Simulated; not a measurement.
GaN: energy less reference against wave cutoff

Results calculated with an electronic-structure code, not measured. One setting of a density functional single point varied, free energy counted from the run at the reference value, pressure positive in compression; periodic cell, basis, potentials, k mesh and filling as listed.

Structure of every row (space group Fm-3m, No. 225):
```
cell vectors (Å)
   3.0197     0.0000     0.0000
   1.5098     2.6151     0.0000
   1.5098     0.8717     2.4656
atoms (fractions of the cell vectors)
Ga  0.00000  0.00000  0.00000
N   0.50000  0.50000  0.50000
```

Settings of every row: functional PBEsol; dispersion none; potentials PAW; k mesh 8x8x8; k shift 0x0x0; occupations fixed; smearing width 0 eV; spin none; varied setting wave cutoff; reference wave cutoff 450 eV.

Limits: coarse k mesh, up to 40 meV an atom off; cutoff under the advised one; the cell comes from a prototype or a list of computed structures and needn't be the stable phase.

| row | wave cutoff (eV) | energy less reference (meV/atom) |
| --- | --- | --- |
| 1 | 250 | 1110 |
| 2 | 300 | ? |
| 3 | 350 | 39 |
| 4 | 400 | 6 |
| 5 | 450 | 0 |

Question: what energy less reference should row 2 give?

Worked fit of energy less reference. Measure energy less reference from the row at the highest cutoff, 0 meV/atom, and take the logarithm of what remains: 250 → 7.01, 350 → 3.66, 400 → 1.79. A straight line through these is ln|rest| = 15.694 − 0.03461 × cutoff, so the rest falls by a factor of e every 28.9 eV; from 3 rows that is a rough guide, not a law, and the row at the highest cutoff isn't the limit itself. At 300 eV the line gives ln|rest| = 5.311, a rest of 203 meV/atom, and so 0 + 203 = 203 meV/atom.

The calculation gave 202 meV/atom. The fit lies 1 meV/atom (0.09 % of the column's range) above it, one unit of the last digit.

Run times: 5 timed runs behind this (inputs of 2 atoms) needed 0.32 to 0.41 s of wall time each (median 0.36 s), on one thread of Intel Xeon at 2.3 GHz. The hosts were shared, so the times are rough. The program was a development build.
